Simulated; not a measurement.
## Zr₂Au: course of a relaxation

Computed with DFT PBE, scalar-relativistic, plane waves, PAW. (420 eV cutoff, 18×18×18 k-mesh, Gaussian smearing of 0.10 eV, no spin polarisation)

What was changed in Zr2Ag: Ag → Au on all its sites, cell and atoms relaxed.

Spin–orbit coupling is left out, which can shift energies with elements as heavy as these.

Input:

```yaml
crystal:
  lattice:
    - [-1.6077341019, 1.6077341019, 5.9991635226]
    - [1.6077341019, -1.6077341019, 5.9991635226]
    - [1.6077341019, 1.6077341019, -5.9991635226]
  atoms:
    - { symbol: Zr, position: [0.3365229497, 0.3365229497, 0.0] }
    - { symbol: Zr, position: [0.6634770503, 0.6634770503, 0.0] }
    - { symbol: Au, position: [0.0, 0.0, 0.0] }
basis:
  ecutwfc: 420
kpoints:
  mp_grid: { grid: [18, 18, 18] }
hamiltonian:
  xc: pbe
scf:
  occupations: { method: gaussian, width: 0.1 }
output:
  forces: true
  stress: true
  eigenvalues: true
relax:
  adjacent_minimum: "off"
  f_tol: 0.01
  max_steps: 60
  cell: { stress_tol: 0.1 }
```

F is the free energy. Steps run on the plane waves of an earlier cell, but the last one, and at times one on the way, on a freshly chosen basis, so a repeated geometry can differ a little in energy.

At step 2 the energy rises: a step can overshoot before the optimiser corrects it.

Steps:

```tsv
step	F − F(1) (eV)	largest force component (eV/Å)	V (Å³/atom)	P (GPa)
1	0.0000	0.515	20.676	3.81
2	0.1366	1.001	22.631	-5.88
3	-0.0466	0.136	21.366	-0.32
4	-0.0510	0.031	21.358	-0.25
5	-0.0527	0.010	21.269	0.28
6	-0.0528	0.007	21.328	-0.05
7	-0.0532	0.007	21.328	-0.05
```

Relaxed structure:

```
CELL_PARAMETERS angstrom
-1.65405 1.65405 5.84661
1.65405 -1.65405 5.84661
1.65405 1.65405 -5.84661
ATOMIC_POSITIONS crystal
Zr 0.33954 0.33954 0.00000
Zr 0.66046 0.66046 0.00000
Au 0.00000 0.00000 0.00000
```

The structure is tetragonal, space group I4/mmm (No. 139). Conventional cell: a = 3.308 Å, b = 3.308 Å, c = 11.693 Å, α = 90.00°, β = 90.00°, γ = 90.00°. Around Zr (site symmetry 4mm) lie 4 Au at 3.00 Å and 8 Zr at 3.14 to 3.31 Å. Around Au (site symmetry 4/mmm) lie 8 Zr at 3.00 Å and 4 Au at 3.31 Å.

The run converged. The run took roughly 2.3 core-minutes.